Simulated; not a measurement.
**TiS₂: stiffness from a series of strains**

```
CELL_PARAMETERS angstrom
2.94000 -1.70450 0.00000
2.94000 1.70450 0.00000
-1.08423 0.00000 11.70991
ATOMIC_POSITIONS crystal
Ti 0.00000 0.00000 0.00000
S 0.68880 0.68880 0.12210
S 0.31120 0.31120 0.87790
```

Atom numbers follow the list: Ti1, S2, S3.

The cell is COD entry 2106942, as deposited and not checked against the literature; nothing was relaxed.

All numbers below come from DFT, PBE, all-electron LAPW, scalar-relativistic.

Settings: a Γ-centred 12×12×3 k mesh, Fermi–Dirac smearing of 0.03 eV, basis error target 0.5 meV/atom, no spin polarisation.

The strain is applied along the Cartesian axes of the cell as listed (the other components stay zero). Fractional coordinates are held (clamped ions).

σ is the change of stress from the unstrained cell, whose pressure is 0.03 GPa (positive in compression); in σ tension is positive, so slopes are stress–strain coefficients at that pressure. In a metal the k mesh adds noise.

Only quantities that a quadratic follows smoothly over the whole series are listed; rougher ones are left out.

```csv
εzz,σzz (GPa),σxx (GPa)
-0.0300,-2.05,-1.16
-0.0100,-0.67,-0.36
0.0000,0.00,0.00
0.0100,0.66,0.33
0.0200,1.31,0.64
0.0300,1.95,0.92
```

**Question.** Fit the series and read off the stiffness at zero strain.

**Answer.** Least-squares fits y = p0 + p1 x + p2 x² to the rows give σzz (GPa): p1 = 66.6, p2 = -56; σxx (GPa): p1 = 34.7, p2 = -130. So C33 = 67 GPa and C13 = 35 GPa, for these axes.

**Question.** One run, at εzz = -0.0200, is withheld. Predict its row.

**Answer.** The fits give -1.35, -0.75; the run gave -1.35, -0.75.

Cost: 7 timed runs behind this (inputs of 3 atoms) took 44 to 93 s of wall time each (median 53 s), on one thread of Intel Xeon 6975P-C (Granite Rapids) or Intel Xeon Platinum 8488C (Sapphire Rapids), where recorded. Some hosts were shared with other jobs. The program was a development build.
